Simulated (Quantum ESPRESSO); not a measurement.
CdTe, 2 atoms in the cell. The structure is cubic, space group F-43m (No. 216). Conventional cell: a = 6.410 Å, b = 6.410 Å, c = 6.410 Å, α = 90.00°, β = 90.00°, γ = 90.00°. Te (site symmetry -43m) has 4 Cd at 2.78 Å as nearest neighbours. Cd (site symmetry -43m) is surrounded by 4 Te at 2.78 Å. 

| Item | Value |
| --- | --- |
| Program | Quantum ESPRESSO 7.5 |
| Task | single point |
| Functional | HSE06 |
| Potentials or basis | SG15 PBE 1.2 |
| Cutoff | 952 eV |
| Density cutoff | 3810 eV |
| k mesh | 2 × 2 × 2 |
| Occupations | fixed |
| Spin | no spin polarisation |
| Share of exact exchange | 0.1 |
| q mesh for exact exchange | 2 × 2 × 2 |
| Cutoff for exact exchange | 1904.8 eV |
| Mixing beta | 0.5 |
| Most SCF iterations | 120 |
| SCF threshold | 1e-07 Ry |

Potentials or basis: SG15 PBE 1.2.

Launch:

```console
$ OMP_NUM_THREADS=1 mpirun -n 2 pw.x -in pw.in > pw.out
```

Hardware: 2 MPI ranks on Arm Neoverse V1, on a shared host.

Q: Estimate the wall time of this run.

A: It took 36 s on 2 MPI ranks on Arm Neoverse V1, on a shared host, peak memory 0.28 GiB a rank. Counts: scf iterations 9, k pools 1, bands 22, k points 3, g dense 35149.
